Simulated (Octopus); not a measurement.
A run of Octopus 16.4 is set up as follows.

Contents of inp:

```
CalculationMode = gs
UnitsOutput = eV_Angstrom
PeriodicDimensions = 3
ExperimentalFeatures = yes
PseudopotentialSet = pseudodojo_pbesol
%LatticeParameters
 1*angstrom | 1*angstrom | 1*angstrom
%
%LatticeVectors
 0 | 2.7255 | 2.7255
 2.7255 | 0 | 2.7255
 2.7255 | 2.7255 | 0
%
%ReducedCoordinates
 "P" | 0.75 | 0.75 | 0.75
 "Al" | 0 | 0 | 0
%
%Spacing
 0.18354472*angstrom | 0.18354472*angstrom | 0.18354472*angstrom
%
DerivativesOrder = 8
%KPointsGrid
 8 | 8 | 8
%
KPointsUseSymmetries = yes
XCFunctional = gga_x_pbe_sol + gga_c_pbe_sol
SmearingFunction = fermi_dirac
Smearing = 0.05*eV
ExtraStates = 6
Eigensolver = chebyshev_filter
ConvRelDens = 3e-7
MaximumIter = 120
```

Potentials or basis: pseudodojo_pbesol (PseudoDojo 0.4, PBEsol).

Run with:

```bash
$ OMP_NUM_THREADS=1 octopus > out.log
```

Problem. What does it give for the band gap on the k mesh?

Solution. 1.42 eV, indirect (least direct gap 3.21 eV).

**What was measured.**

A printed reference work, data compilation reports, for a bulk crystal of AlP at 4.2 K: band gap 2.505 eV (indirect).

Against the measured gap of AlP, 2.505 eV (indirect; 4.2 K; a printed reference work, data compilation), the calculated 1.42 eV is off by -1.08 eV. The value is that of PBEsol on a finite k mesh, which can miss the band edges, without temperature or zero-point motion. Semilocal functionals fall short of measured gaps as a rule.

Cost: a run of the PBEsol single point behind this (2 atoms in its input) needed 40 s of wall time on one thread of Intel Xeon 6975P-C (Granite Rapids). The host was shared with other jobs.
